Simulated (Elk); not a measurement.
# AlP (F-43m) in Elk: a series of runs

The runs below take AlP through equation of state, with LDA.

Program: Elk 11.2.3 (patched build). These are calculated values, not measurements. Logs are shortened: lines on timing, memory, paths and dates and some standing lists are left out, and cuts for length are marked.

## (1) The crystal as given

It takes space group F-43m (No. 216, cubic). Conventional cell: a = 5.451 Å, b = 5.451 Å, c = 5.451 Å, α = 90.00°, β = 90.00°, γ = 90.00°. P (site symmetry -43m) is surrounded by 4 Al at 2.36 Å. Al (site symmetry -43m) has 4 P at 2.36 Å as nearest neighbours.

## (2) Equation of state, LDA, 19.03 Å³/atom (volume scaled by 0.94)

Input file elk.in:

```
tasks
  0

xctype
  3

rgkmax
  10.0

gmaxvr
  20.0

lmaxapw
  10

lmaxo
  8

nrmtscf
  1.5

nxlo
  2

lorbcnd
  .true.

nempty
  8

epspot
  1e-06

epsengy
  1e-05

maxscl
  120

stype
  3

swidth
  0.001837466

tforce
  .true.

sppath
  './'

avec
  0.00000000000 5.04530785584 5.04530785584
  5.04530785584 0.00000000000 5.04530785584
  5.04530785584 5.04530785584 0.00000000000

atoms
  2
  'P.in'
  1
  0.7500000000 0.7500000000 0.7500000000   0.000 0.000 0.000
  'Al.in'
  1
  0.0000000000 0.0000000000 0.0000000000   0.000 0.000 0.000

ngridk
  8 8 8
```

Input file P.in:

```
 'P'                                        : spsymb
 'phosphorus'                               : spname
  -15.0000                                  : spzn
   56461.71230                              : spmass
  0.516398E-06    2.0800    39.7177    400    : rminsp, rmt, rmaxsp, nrmt
   7                                        : nstsp
   1   0   1   2.00000  T                   : nsp, lsp, ksp, occsp, spcore
   2   0   1   2.00000  T
   2   1   1   2.00000  T
   2   1   2   4.00000  T
   3   0   1   2.00000  F
   3   1   1   1.00000  F
   3   1   2   2.00000  F
   1                                        : apword
    0.1500   0  F                           : apwe0, apwdm, apwve
   0                                        : nlx
  4    : nlorb
   0   2                                    : lorbl, lorbord
    0.1500   0  F                           : lorbe0, lorbdm, lorbve
    0.1500   1  F
   1   2                                    : lorbl, lorbord
    0.1500   0  F                           : lorbe0, lorbdm, lorbve
    0.1500   1  F
   0   2                                    : lorbl, lorbord
    0.1500   0  F                           : lorbe0, lorbdm, lorbve
   -0.5151   0  T
   2   2
    0.3000   0  F
    0.3000   1  F
```

Input file Al.in:

```
 'Al'                                       : spsymb
 'aluminium'                                : spname
  -13.0000                                  : spzn
   49184.33496                              : spmass
  0.554700E-06    2.0800    55.3437    400    : rminsp, rmt, rmaxsp, nrmt
   6                                        : nstsp
   1   0   1   2.00000  T                   : nsp, lsp, ksp, occsp, spcore
   2   0   1   2.00000  T
   2   1   1   2.00000  F
   2   1   2   4.00000  F
   3   0   1   2.00000  F
   3   1   1   1.00000  F
   1                                        : apword
    0.1500   0  F                           : apwe0, apwdm, apwve
   0                                        : nlx
  4    : nlorb
   0   2                                    : lorbl, lorbord
    0.1500   0  F                           : lorbe0, lorbdm, lorbve
    0.1500   1  F
   1   2                                    : lorbl, lorbord
    0.1500   0  F                           : lorbe0, lorbdm, lorbve
    0.1500   1  F
   1   2                                    : lorbl, lorbord
    0.1500   0  F                           : lorbe0, lorbdm, lorbve
   -2.5562   0  T
   2   2
    0.3000   0  F
    0.3000   1  F
```

Potentials or basis: APW+lo converged.

On the command line:

```bash
OMP_NUM_THREADS=2 elk
```

INFO.OUT:

```text
┌─────────────────────────┐
│ Elk code version 11.2.3 │
└─────────────────────────┘

All units are atomic (Hartree, Bohr, etc.)

┌─────────────────────────────────────────────────┐
│ Ground-state run starting from atomic densities │
└─────────────────────────────────────────────────┘

Lattice vectors :
   0.000000000       5.045307856       5.045307856
   5.045307856       0.000000000       5.045307856
   5.045307856       5.045307856       0.000000000

Reciprocal lattice vectors :
 -0.6226761069      0.6226761069      0.6226761069
  0.6226761069     -0.6226761069      0.6226761069
  0.6226761069      0.6226761069     -0.6226761069

Unit cell volume      :    256.8579484
Brillouin zone volume :   0.9657097043

Muffin-tin inner radius fraction :   0.1000000000E-01

Nuclei treated as point charges

Species : 1 (P)
 parameters loaded from : P.in
 name : phosphorus
 nuclear charge    :   -15.00000000
 electronic charge :    15.00000000
 atomic mass :    56461.71230
 muffin-tin radius :    2.080000000
 number of radial points in muffin-tin :    597
 inner part over the whole radius :   0.9942757176E-02
 number on inner part of muffin-tin    :    421
 approximate nuclear radius :   0.6081821256E-04
 number of mesh points to nuclear radius :    199
 atomic positions (lattice), magnetic fields (Cartesian) :
  1 :   0.00000000  0.00000000  0.00000000    0.00000000  0.00000000  0.00000000

Species : 2 (Al)
 parameters loaded from : Al.in
 name : aluminium
 nuclear charge    :   -13.00000000
 electronic charge :    13.00000000
 atomic mass :    49184.33496
 muffin-tin radius :    2.080000000
 number of radial points in muffin-tin :    597
 inner part over the whole radius :   0.9893666544E-02
 number on inner part of muffin-tin    :    420
 approximate nuclear radius :   0.5839653600E-04
 number of mesh points to nuclear radius :    195
 atomic positions (lattice), magnetic fields (Cartesian) :
  1 :   0.25000000  0.25000000  0.25000000    0.00000000  0.00000000  0.00000000

Total number of atoms per unit cell :    2
Total muffin-tin volume :    75.38910888
 ratio of muffin-tin to unit cell volume :   0.2935050651

Spin treatment :
 spin-unpolarised

Number of Bravais lattice symmetries :   48
Number of crystal symmetries         :   24
Crystal has no inversion symmetry
Complex Hermitian eigensolver will be used

k-point grid :      8     8     8
k-point offset :    0.000000000       0.000000000       0.000000000
k-point set is reduced with full crystal symmetry group
Total number of k-points :       43

Muffin-tin radius times maximum |G+k| :    10.00000000
 using average radius
Maximum |G+k| for APW functions       :    4.807692308
Maximum (1/2)|G+k|²                   :    11.55695266
Maximum |G| for potential and density :    20.00000000
Constant for pseudocharge density :   10
 order of it for each species :   17  17
 order of it for pair densities of each species (exact exchange by exxq0 0: 19) :   17  17
Radial integration step length :    1

G-vector grid sizes :     48    48    48
Number of G-vectors :    34621

Maximum angular momentum used for
 APW functions            :   10
 outer part of muffin-tin :    8
 inner part of muffin-tin :    2

Total nuclear charge    :   -28.00000000
Total core charge       :    14.00000000
Total valence charge    :    14.00000000
Total excess charge     :    0.000000000
Total electronic charge :    28.00000000

Effective Wigner radius, rₛ :    1.298620107

Number of empty states         :     16
Total number of valence states :     24
Total number of core states    :     14

Conduction state local-orbitals added automatically
Third-order local-orbitals added for an l without core states : F
Total number of local-orbitals :    216

Exchange-correlation functional :      3     0     0
 Perdew-Wang/Ceperley-Alder, Phys. Rev. B 45, 13244 (1992)
 gradient requirement :    0
 local density approximation (LDA)

Smearing type :    3
 Fermi-Dirac
Smearing width :   0.1837466000E-02
Effective electronic temperature (K) :    580.2258717

Mixing type :    3
 Broyden mixing, J. Phys. A: Math. Gen. 17, L317 (1984)

Kohn-Sham potential initialised from atomic data

┌──────────────────────────────┐
│ Self-consistent loop started │
└──────────────────────────────┘

┌─────────────────┐
│ Loop number : 1 │
└─────────────────┘

Energies :
 Fermi                       :     0.11695450739287
 sum of occupied eigenvalues :     -320.43796717501
 electron kinetic            :      584.57393386670
 core electron kinetic       :      512.39723690124
 Coulomb                     :     -1127.9017274451
 Coulomb potential           :     -849.15659886962
 nuclear-nuclear             :     -105.00799683898
 electron-nuclear            :     -1198.6620117154
 Madelung                    :     -703.32342801027
 xc potential                :     -55.855302172084
 exchange                    :     -37.753361170423
 correlation                 :     -2.1543606797105
 electron entropic           :    -0.39124408325442E-11
 total energy                :     -583.23551542853

Density of states at Fermi energy :   0.5484628089E-07
 (states/Hartree/unit cell)

Estimated indirect band gap :   0.7935894734E-01
 from k-point 1 to k-point 27
Estimated direct band gap   :   0.1498350196
 at k-point 1

Charges :
 core                        :    14.00000000
 valence                     :    14.00000000
 interstitial                :    3.545835961
 muffin-tins (core leakage)
  species : 1 (P)
   atom 1                    :    13.39714969     (  0.6571478054E-03)
  species : 2 (Al)
   atom 1                    :    11.05701435     (  0.9857915901E-03)
 total in muffin-tins        :    24.45416404
 total calculated charge     :    27.99840161
 total charge                :    28.00000000
 error                       :   0.1598386203E-02

┌─────────────────┐
│ Loop number : 2 │
└─────────────────┘

Energies :
 Fermi                       :     0.11805794446135
 sum of occupied eigenvalues :     -320.40797276835
 electron kinetic            :      584.21696293273
 core electron kinetic       :      512.15288954155
 Coulomb                     :     -1127.8906567868
 Coulomb potential           :     -849.16283944875
 nuclear-nuclear             :     -105.00799683898
 electron-nuclear            :     -1198.6340349053
 Madelung                    :     -703.30923706243
 xc potential                :     -55.462096252337
 exchange                    :     -37.752026772956
 correlation                 :     -2.1542976324243
 electron entropic           :    -0.39216144144351E-11
 total energy                :     -583.58001825945

Density of states at Fermi energy :   0.5498031434E-07
 (states/Hartree/unit cell)

Estimated indirect band gap :   0.7884325853E-01
 from k-point 1 to k-point 27
Estimated direct band gap   :   0.1495856292
 at k-point 1

Charges :
 core                        :    14.00000000
 valence                     :    14.00000000
 interstitial                :    3.548510957
 muffin-tins (core leakage)
  species : 1 (P)
   atom 1                    :    13.39298493     (  0.6575650018E-03)
  species : 2 (Al)
   atom 1                    :    11.05850411     (  0.9852468133E-03)
 total in muffin-tins        :    24.45148904
 total calculated charge     :    27.99840160
 total charge                :    28.00000000
 error                       :   0.1598400702E-02

RMS change in Kohn-Sham potential (target) :   0.1025426066     (  0.1000000000E-05)
Absolute change in total energy (target)   :   0.3445028309     (  0.1000000000E-04)

[... 12 loops left out; their totals and residuals stand in TOTENERGY.OUT and RMSDVS.OUT ...]

┌──────────────────┐
│ Loop number : 15 │
└──────────────────┘

Energies :
 Fermi                       :     0.20255806410194
 sum of occupied eigenvalues :     -317.99138402643
 electron kinetic            :      584.23211581700
 core electron kinetic       :      512.37350310971
 Coulomb                     :     -1127.3711988101
 Coulomb potential           :     -849.59672828417
 nuclear-nuclear             :     -105.00799683898
 electron-nuclear            :     -1197.2023505383
 Madelung                    :     -702.57283466804
 xc potential                :     -52.626771559262
 exchange                    :     -37.683005105552
 correlation                 :     -2.1508219697648
 electron entropic           :    -0.14933275592050E-08
 total energy                :     -582.97291006993

Density of states at Fermi energy :   0.3029087344E-04
 (states/Hartree/unit cell)

Estimated indirect band gap :   0.4825629279E-01
 from k-point 1 to k-point 27
Estimated direct band gap   :   0.1312594587
 at k-point 27

Charges :
 core                        :    14.00000000
 valence                     :    14.00000000
 interstitial                :    3.708026870
 muffin-tins (core leakage)
  species : 1 (P)
   atom 1                    :    13.16718877     (  0.6593932898E-03)
  species : 2 (Al)
   atom 1                    :    11.12478436     (  0.9490942130E-03)
 total in muffin-tins        :    24.29197313
 total calculated charge     :    27.99842626
 total charge                :    28.00000000
 error                       :   0.1573736115E-02

RMS change in Kohn-Sham potential (target) :   0.4811191694E-08 (  0.1000000000E-05)
Absolute change in total energy (target)   :   0.4143450610E-05 (  0.1000000000E-04)

Convergence targets achieved

┌──────────────────┐
│ Loop number : 16 │
└──────────────────┘

Energies :
 Fermi                       :     0.20255805952149
 sum of occupied eigenvalues :     -317.99138428951
 electron kinetic            :      584.23211554067
 core electron kinetic       :      512.37350290399
 Coulomb                     :     -1127.3711987783
 Coulomb potential           :     -849.59672826652
 nuclear-nuclear             :     -105.00799683898
 electron-nuclear            :     -1197.2023504989
 Madelung                    :     -702.57283464509
 xc potential                :     -52.626771563658
 exchange                    :     -37.683005104891
 correlation                 :     -2.1508219697442
 electron entropic           :    -0.14933276956059E-08
 total energy                :     -582.97291031380

Density of states at Fermi energy :   0.3029087637E-04
 (states/Hartree/unit cell)

Estimated indirect band gap :   0.4825629245E-01
 from k-point 1 to k-point 27
Estimated direct band gap   :   0.1312594584
 at k-point 27

Charges :
 core                        :    14.00000000
 valence                     :    14.00000000
 interstitial                :    3.708026876
 muffin-tins (core leakage)
  species : 1 (P)
   atom 1                    :    13.16718877     (  0.6593932780E-03)
  species : 2 (Al)
   atom 1                    :    11.12478435     (  0.9490942076E-03)
 total in muffin-tins        :    24.29197312
 total calculated charge     :    27.99842626
 total charge                :    28.00000000
 error                       :   0.1573736099E-02

┌──────────────────────────────┐
│ Self-consistent loop stopped │
└──────────────────────────────┘

Warning : core states of species 1 leak from the muffin-tin :   0.6593932780E-03

Warning : core states of species 2 leak from the muffin-tin :   0.9490942076E-03

Wrote STATE.OUT

Forces :
 species :    1 (P)
  atom :    1
   Hellmann-Feynman          :     0.00000000    0.00000000   -0.00000000
   IBS                       :    -0.00000000   -0.00000000    0.00000000
   total force               :     0.00000000    0.00000000   -0.00000000
   total magnitude           :     0.00000000
 species :    2 (Al)
  atom :    1
   Hellmann-Feynman          :    -0.00000000   -0.00000000    0.00000000
   IBS                       :     0.00000000    0.00000000   -0.00000000
   total force               :    -0.00000000   -0.00000000    0.00000000
   total magnitude           :     0.00000000
```

Run time: 2 min. Hardware: 2 threads of Arm Neoverse V2, shared host; peak memory 0.19 GiB.

Results:

- Free energy: -15863.5010 eV
- Band gap on the k mesh: 1.31 eV, indirect (least direct gap 3.57 eV)

Caveat: some core charge leaks from the spheres.

## (3) Equation of state, LDA, 19.44 Å³/atom (volume scaled by 0.96)

Edit elk.in of step 2 so:

```diff
@@ -52,5 +52,5 @@
 avec
-  0.00000000000 5.04530785584 5.04530785584
-  5.04530785584 0.00000000000 5.04530785584
-  5.04530785584 5.04530785584 0.00000000000
+  0.00000000000 5.08083936346 5.08083936346
+  5.08083936346 0.00000000000 5.08083936346
+  5.08083936346 5.08083936346 0.00000000000
```

P.in is that of step 2.

Al.in is that of step 2.

Potentials or basis: APW+lo converged.

On the command line:

```bash
OMP_NUM_THREADS=2 elk
```

Wall time 2.1 min (2 threads of Arm Neoverse V2, shared host); peak memory 0.2 GiB.

Results (log left out):

```
Free energy            : -15863.5217 eV
Band gap on the k mesh : 1.36 eV, indirect (least direct gap 3.49 eV)
```

Caveat: some core charge leaks from the spheres.

## (4) Equation of state, LDA, 19.84 Å³/atom (volume scaled by 0.98)

Edit elk.in of step 3 so:

```diff
@@ -52,5 +52,5 @@
 avec
-  0.00000000000 5.08083936346 5.08083936346
-  5.08083936346 0.00000000000 5.08083936346
-  5.08083936346 5.08083936346 0.00000000000
+  0.00000000000 5.11588074226 5.11588074226
+  5.11588074226 0.00000000000 5.11588074226
+  5.11588074226 5.11588074226 0.00000000000
```

P.in is that of step 3.

Al.in is that of step 3.

On the command line:

```bash
OMP_NUM_THREADS=2 elk
```

It took 2.2 min on 2 threads of Arm Neoverse V2, shared host; peak memory 0.2 GiB.

It converged, with:

| Quantity | Value |
| --- | --- |
| Free energy | -15863.5316 eV |
| Band gap on the k mesh | 1.40 eV, indirect (least direct gap 3.31 eV) |

Caveat: some core charge leaks from the spheres.

## (5) Equation of state, LDA, 20.25 Å³/atom

Edit elk.in of step 4 so:

```diff
@@ -52,5 +52,5 @@
 avec
-  0.00000000000 5.11588074226 5.11588074226
-  5.11588074226 0.00000000000 5.11588074226
-  5.11588074226 5.11588074226 0.00000000000
+  0.00000000000 5.15044855267 5.15044855267
+  5.15044855267 0.00000000000 5.15044855267
+  5.15044855267 5.15044855267 0.00000000000
```

P.in is that of step 4.

Al.in is that of step 4.

On the command line:

```bash
OMP_NUM_THREADS=2 elk
```

Wall time 2.4 min (2 threads of Arm Neoverse V2, shared host); peak memory 0.2 GiB.

It converged, with:

```yaml
Free_energy: -15863.5319 eV
Band_gap_on_the_k_mesh: 1.44 eV, indirect (least direct gap 3.14 eV)
```

Caveat: some core charge leaks from the spheres.

## (6) Equation of state, LDA, 20.65 Å³/atom (volume scaled by 1.02)

Edit elk.in of step 5 so:

```diff
@@ -52,5 +52,5 @@
 avec
-  0.00000000000 5.15044855267 5.15044855267
-  5.15044855267 0.00000000000 5.15044855267
-  5.15044855267 5.15044855267 0.00000000000
+  0.00000000000 5.18455847752 5.18455847752
+  5.18455847752 0.00000000000 5.18455847752
+  5.18455847752 5.18455847752 0.00000000000
```

P.in is that of step 5.

Al.in is that of step 5.

Potentials or basis: APW+lo converged.

On the command line:

```bash
OMP_NUM_THREADS=2 elk
```

It took 2.6 min on 2 threads of Arm Neoverse V2, shared host; peak memory 0.2 GiB.

Results (log left out):

* Free energy: -15863.5234 eV
* Band gap on the k mesh: 1.47 eV, indirect (least direct gap 2.97 eV)

Caveat: some core charge leaks from the spheres.

## (7) Equation of state, LDA, 21.06 Å³/atom (volume scaled by 1.04)

Edit elk.in of step 6 so:

```diff
@@ -52,5 +52,5 @@
 avec
-  0.00000000000 5.18455847752 5.18455847752
-  5.18455847752 0.00000000000 5.18455847752
-  5.18455847752 5.18455847752 0.00000000000
+  0.00000000000 5.21822538500 5.21822538500
+  5.21822538500 0.00000000000 5.21822538500
+  5.21822538500 5.21822538500 0.00000000000
```

P.in is that of step 6.

Al.in is that of step 6.

On the command line:

```bash
OMP_NUM_THREADS=2 elk
```

Run time: 2.6 min. Hardware: 2 threads of Arm Neoverse V2, shared host; peak memory 0.2 GiB.

It converged, with:

* Free energy: -15863.5070 eV
* Band gap on the k mesh: 1.51 eV, indirect (least direct gap 2.81 eV)

Caveat: some core charge leaks from the spheres.

## (8) Equation of state, LDA, 21.46 Å³/atom (volume scaled by 1.06)

Edit elk.in of step 7 so:

```diff
@@ -52,5 +52,5 @@
 avec
-  0.00000000000 5.21822538500 5.21822538500
-  5.21822538500 0.00000000000 5.21822538500
-  5.21822538500 5.21822538500 0.00000000000
+  0.00000000000 5.25146338550 5.25146338550
+  5.25146338550 0.00000000000 5.25146338550
+  5.25146338550 5.25146338550 0.00000000000
```

P.in is that of step 7.

Al.in is that of step 7.

On the command line:

```bash
OMP_NUM_THREADS=2 elk
```

Wall time 2.6 min (2 threads of Arm Neoverse V2, shared host); peak memory 0.21 GiB.

It converged, with:

```yaml
Free_energy: -15863.4836 eV
Band_gap_on_the_k_mesh: 1.54 eV, indirect (least direct gap 2.65 eV)
```

Caveat: some core charge leaks from the spheres.

## (9) Equation of state, LDA

Potentials or basis: APW+lo converged.

No new run: the results of the series are fitted here.

Results:

- Equilibrium volume: 20.05 Å³/atom
- Bulk modulus: 90 GPa
- Pressure derivative of the bulk modulus: 4.1

Energy against volume, from the lowest point:
```tsv
volume (Å³/atom)	energy (meV/atom)
19.031	15.42
19.436	5.09
19.841	0.12
20.246	0.00
20.651	4.24
21.056	12.42
21.461	24.14
```

LDA usually gives volumes a few per cent too small. Zero-point motion and thermal expansion aren't in these numbers.
